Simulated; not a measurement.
RbAlO2, relaxation

Launch command:

```bash
dft run input.yaml --threads 2 --pin off --max-ram 3584MiB --backend cpu --events-out ev --progress --plain --runs-dir out
```

Input:

```yaml
crystal:
  lattice:
    - [0.0, 3.948783, 3.948783]
    - [3.948783, 0.0, 3.948783]
    - [3.948783, 3.948783, 0.0]
  atoms:
    - { symbol: O, position: [0.125, 0.125, 0.125] }
    - { symbol: O, position: [0.625, 0.125, 0.125] }
    - { symbol: O, position: [0.125, 0.125, 0.625] }
    - { symbol: O, position: [0.125, 0.625, 0.125] }
    - { symbol: Al, position: [0.0, 0.0, 0.0] }
    - { symbol: Al, position: [0.25, 0.25, 0.25] }
    - { symbol: Rb, position: [0.5, 0.5, 0.5] }
    - { symbol: Rb, position: [0.75, 0.75, 0.75] }
  symmetry: { tolerance: 0.0003 }
kpoints:
  mp_grid: { grid: [6, 6, 6], shift: [0, 0, 0] }
magnetization:
  spin_polarized: false
scf:
  occupations: { method: fermi_dirac }
  lower_state_search: "off"
hamiltonian:
  pseudopotentials: { kind: paw }
  xc: pbe
basis:
  ecutwfc: 420
  fft_grid_basis: typed
relax:
  max_steps: 40
  cell: { p_target: 20.0 }
  f_tol: 0.03
output:
  forces: true
  stress: true
  eigenvalues: true
  bader: true
  populations: true
  elf: true
  write_potential: true
  volumetric_format: npy
  dos:
    e_range: [-12, 8]
    de: 0.05
    projected: { site_lists: { Al: [Al], O: [O], Rb: [Rb] } }
checkpoint:
  read: saved_state
```

Origin of the cell: a database entry, scaled a little.

The smearing width isn't typed, so it takes its default of 0.1 eV.

The saved state is a converged single point of the same cell.

Steps («new basis» is an SCF on plane waves selected anew at the same cell):

```csv
step,ΔH (meV/atom),max force component (eV/Å),P (GPa),volume (Å³),SCF iterations,step was
1,0.0,0.000,8.66,123.15,4,accepted
2,-39.2,0.000,15.65,117.14,5,accepted
3,-45.7,0.000,20.43,113.68,5,accepted
4,-45.7,0.000,19.99,113.99,4,accepted
5,-43.9,0.000,19.72,113.99,6,new basis
6,-43.9,0.000,20.00,113.80,4,accepted
7,-43.9,0.000,20.00,113.80,7,new basis
```

The starting structure.

Space group Fd-3m (No. 227); the run's cell has a = 5.584 Å, b = 5.584 Å, c = 5.584 Å, α = 60.00°, β = 60.00°, γ = 60.00°. Shortest distances: Al–O 1.71 Å, O–O 2.79 Å, O–Rb 3.27 Å, Al–Rb 3.42 Å, Rb–Rb 3.42 Å, Al–Al 3.42 Å.

After:

Space group Fd-3m (No. 227); the run's cell has a = 5.439 Å, b = 5.439 Å, c = 5.439 Å, α = 60.00°, β = 60.00°, γ = 60.00°. Shortest distances: Al–O 1.67 Å, O–O 2.72 Å, O–Rb 3.19 Å, Al–Al 3.33 Å, Al–Rb 3.33 Å, Rb–Rb 3.33 Å.

```xyz
8
Lattice="0.0000 3.8462 3.8462 3.8462 0.0000 3.8462 3.8462 3.8462 0.0000" Properties=species:S:1:pos:R:3 pbc="T T T"
O     0.9615    0.9615    0.9615
O     0.9615    2.8846    2.8846
O     2.8846    2.8846    0.9615
O     2.8846    0.9615    2.8846
Al    0.0000    0.0000    0.0000
Al    1.9231    1.9231    1.9231
Rb    3.8462    3.8462    3.8462
Rb    5.7693    5.7693    5.7693
```

| Quantity | Value |
| --- | --- |
| Enthalpy lowered by | 43.9 meV/atom |
| Volume change | -7.59 % |
| Final pressure | 20.00 GPa |
| Relaxation steps listed | 7 |

Caveats: the relaxation held the start's symmetry, so the end may be a saddle point.

The run took 29 s on 2 threads of AMD EPYC 9R14 (Zen 4), with other jobs on the host, peak memory 0.55 GiB, from a saved density.
